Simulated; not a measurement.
**NMR crystallography of K3Sb with Ge replacing Sb: given against relaxed positions**

Start: a supercell of K3Sb (space group P6_3/mmc) built from a structure deposited in the COD, with all atoms left at the host's positions.

Space group P-62m (No. 189); a = 10.4356, c = 10.6930 Å, γ = 120.00°.

```
site  Wyckoff  site symmetry       x       y       z
  K1       3f            m2m  0.6667  0.6667  0.0000
  K4       3g            m2m  0.6667  0.6667  0.5000
  K7       2e            3.m  0.0000  0.0000  0.3330
  K8       4h            3..  0.3333  0.6667  0.3330
 K10       6i            ..m  0.0000  0.6667  0.8330
  Ge       1a           -62m  0.0000  0.0000  0.0000
Sb20       2c           -6..  0.3333  0.6667  0.0000
Sb22       3g            m2m  0.0000  0.6667  0.5000
```

One atom of each set is listed.

Method: Kohn–Sham DFT, PBE, plane waves and PAW, scalar-relativistic, 420 eV cutoff, Γ-centred 2×2×2 k-points, Fermi–Dirac smearing 0.01 eV, cell charge -1.

The largest force at the start is 0.17 eV/Å. Relaxing the ions at fixed cell moves them by 0.091 Å at most (atom 13, K) and 0.044 Å rms.

| site | moved (Å) | first shell before | first shell after | V_zz before (10²¹ V/m²) | η before |
| --- | --- | --- | --- | --- | --- |
| K1 | 0.069 | 2 Sb at 3.48 Å, 1 Ge at 3.48 Å, 6 K at 3.91 Å | 1 Ge at 3.41 Å, 2 Sb at 3.51 Å, 6 K at 3.88–3.97 Å | 3.47 | 0.08 |
| K4 | 0.047 | 3 Sb at 3.48 Å, 6 K at 3.91 Å | 3 Sb at 3.48 Å, 6 K at 3.91–3.94 Å | 3.62 | 0.02 |
| K7 | 0.091 | 1 Ge at 3.56 Å, 7 K at 3.57–3.91 Å, 3 Sb at 3.91 Å | 1 Ge at 3.47 Å, 7 K at 3.75–3.91 Å, 3 Sb at 4.00 Å | -1.01 | 0.00 |
| K8 | 0.024 | 4 Sb at 3.56–3.91 Å, 7 K at 3.57–3.91 Å | 4 Sb at 3.54–3.90 Å, 7 K at 3.62–3.94 Å | -1.09 | 0.00 |
| K10 | 0.007 | 3 Sb at 3.56–3.91 Å, 7 K at 3.57–3.91 Å, 1 Ge at 3.91 Å | 3 Sb at 3.55–3.91 Å, 7 K at 3.59–3.97 Å, 1 Ge at 3.91 Å | -0.97 | 0.17 |
| Ge | 0.000 | 11 K at 3.48–3.91 Å | 11 K at 3.41–3.91 Å | 0.46 | 0.00 |
| Sb20 | 0.000 | 11 K at 3.48–3.91 Å | 11 K at 3.51–3.91 Å | 3.90 | 0.00 |
| Sb22 | 0.048 | 11 K at 3.48–3.91 Å | 11 K at 3.48–4.00 Å | 1.82 | 0.40 |

(1) What are V_zz and η after the relaxation?

## Answers

(1) 

| site | V_zz after | η after | change of V_zz |
| --- | --- | --- | --- |
| K1 | 3.46 | 0.11 | -0.01 |
| K4 | 3.67 | 0.09 | +0.05 |
| K7 | -1.51 | 0.00 | -0.50 |
| K8 | -1.25 | 0.00 | -0.16 |
| K10 | -1.05 | 0.19 | -0.08 |
| Ge | 0.30 | 0.00 | -0.16 |
| Sb20 | 2.68 | 0.00 | -1.22 |
| Sb22 | 2.04 | 0.41 | +0.22 |

The largest change of V_zz is on Sb20, from 3.90 to 2.68. In per cent, |V_zz| changes by 0 to +2 on K, -31 on Sb (all sites that start above 2). On Sb22 V_xx and V_yy change places (or their axes turn by over 50°), so the two values of η hide a larger change. The host's own positions weren't relaxed first, so part of the change far from the defect can be the host's relaxation.

The run isn't spin-polarised, and a state with spin may lie lower. The defect repeats with the cell of 24 atoms, so it feels its images: sites between two images don't show the values beside a lone defect, and zeros or small values of η there can come from the images' arrangement. K and Sb carry a gradient in the pure host already, so the values there aren't the defect's effect alone. A uniform background compensates the cell's charge. The defect cell has no gap above 0.1 eV on its mesh, so the values can hang on the smearing and the k-mesh. Without spin–orbit coupling (the program notes it for Sb) the gradients can shift by some per cent, and by up to a factor of two, as the program warns. With these PAW files V_zz is typically within 2 to 3 % of all-electron values, but misses above 10 % occur on Sb.
Before: The neighbours have not yet relaxed around the defect (largest force 0.17 eV/Å), so a real crystal will differ.
After: The relaxation keeps the site symmetry -62m of the start, so the impurity can't leave its site; a distortion that would localise the partly filled state isn't explored.

Cost: of two timed runs behind this (inputs of 24 atoms), the shorter needed 64 s of wall time and the longer 2 min, on one thread of Arm Neoverse V2. Launch command: `dft run input.yaml --threads 1 --pin off --max-ram 3072MiB --backend cpu --events-out ev --progress --plain --runs-dir out`. The machines were shared, and the program was a development build.
